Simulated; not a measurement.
## Notes on ZrZn$_{2}$

```
Zr Zn
1.0
     0.00000    3.68182    3.68182
     3.68182    0.00000    3.68182
     3.68182    3.68182    0.00000
Zr Zn
2 4
Direct
  0.00000 0.00000 0.00000
  0.25000 0.25000 0.25000
  0.62500 0.62500 0.62500
  0.12500 0.62500 0.62500
  0.62500 0.62500 0.12500
  0.62500 0.12500 0.62500
```

Level: PBE, no spin polarisation; 420 eV; 8×8×8 Γ-centred mesh; fermi-dirac occupations (width 0.1 eV); the program, fixed geometry.

Q: Is the cell too large or too small?

A: The pressure is 1.5 GPa (compression positive), so with the atoms held at these fractions the cell would first expand.

Q: Which element gives electrons and which takes them?

A: Bader charges in e: Zr +1.01, Zn -0.51. In the mean Zr gives up most and Zn takes most.

Q: What do density and ELF say about some of the short contacts?

A: Zn–Zn at 2.60 Å: least valence density 0.26 e/Å³ and ELF 0.28 there. Zr–Zn at 3.05 Å: least valence density 0.18 e/Å³ and ELF 0.25 there. Zr–Zr at 3.19 Å: least valence density 0.17 e/Å³ and ELF 0.24 there. These are pseudo-fields; inside the PAW spheres they differ from the all-electron ones.

Q: What happens at the Fermi level?

A: It is a metal, with about 7.5 states/eV a cell as the mean within 0.25 eV of the Fermi level, mostly Zr d (77 %).

Q: Is it stable against the elements?

A: -0.29 eV an atom against the elements' usual phases (free molecules for gases, crystals otherwise, with no correction for O₂ or N₂), so it is bound against them; other compounds may still compete. Relaxing would lower it.

Origin: a database entry at a rescaled volume. Caveats: many states at the Fermi level without spin polarisation, so a magnetic state may lie lower.

Timing: the run behind this (6 atoms in its input) needed 37 s of wall time on one thread (processor not recorded). The program was a development build.
